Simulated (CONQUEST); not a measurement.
Input of a CONQUEST 1.3 run:

File Conquest_input:

```
IO.Title LaTe3
IO.Coordinates coords.dat
IO.FractionalAtomicCoords T
IO.Iprint 2
IO.Iprint_init 1
General.NumberOfSpecies 2
General.PseudopotentialType hamann
AtomMove.TypeOfRun static
AtomMove.FullStress T
Grid.GridCutoff 120
DM.SolutionMethod diagon
Diag.MPMesh T
Diag.GammaCentred T
Diag.MPMeshX 6
Diag.MPMeshY 6
Diag.MPMeshZ 1
Diag.kT 0.00183747
minE.SCTolerance 1e-6
SC.MaxIters 100
IO.AtomChargeOutput T
SC.KerkerPreCondition T
SC.KerkerFactor 0.3
SC.LinearMixingFactor 0.3
IO.DumpChargeDensity T
IO.DumpESPot T
%block ChemicalSpeciesLabel
1 138.910 La
2 127.600 Te
%endblock
```

Contents of coords.dat:

```
    8.3672139101     0.0000000000     0.0000000000
    0.0000000000     8.3741646630     0.0000000000
    0.0000000000     0.0000000000    51.3485502024
16
  0.0000000000   0.2500000000   0.8294734600 1 T T T
  0.5000000000   0.2500000000   0.3294734600 1 T T T
  0.0000000000   0.7500000000   0.1705265400 1 T T T
  0.5000000000   0.7500000000   0.6705265400 1 T T T
  0.0000000000   0.2500000000   0.7050066000 2 T T T
  0.5000000000   0.2500000000   0.2050066000 2 T T T
  0.0000000000   0.7500000000   0.2949934000 2 T T T
  0.5000000000   0.7500000000   0.7949934000 2 T T T
  0.0000000000   0.2500000000   0.4266317800 2 T T T
  0.5000000000   0.2500000000   0.9266317800 2 T T T
  0.0000000000   0.7500000000   0.5733682200 2 T T T
  0.5000000000   0.7500000000   0.0733682200 2 T T T
  0.0000000000   0.2500000000   0.0734785600 2 T T T
  0.5000000000   0.2500000000   0.5734785600 2 T T T
  0.0000000000   0.7500000000   0.9265214400 2 T T T
  0.5000000000   0.7500000000   0.4265214400 2 T T T
```

Potentials or basis: PseudoDojo NC PBE, DZP, grid cutoff 120 Ha.

Launch:

```console
$ OMP_NUM_THREADS=1 Conquest
```

(1) Estimate the Mulliken charges.

(2) What does it give for the band gap on the k mesh?

Results:

(1) La +0.57; Te -0.40, -0.08, -0.09 e.

(2) none (metal or under the smearing width).

Caveat: the box holds several primitive cells, so bands are folded and the points are those of the box's own zone; the basis of atomic orbitals isn't converged, which shifts pressures, moduli and gaps.

Run time: the PBE single point behind this took 5.1 min (wall time) on one thread of AMD EPYC 9B14 (Zen 4). The host was shared with other jobs.
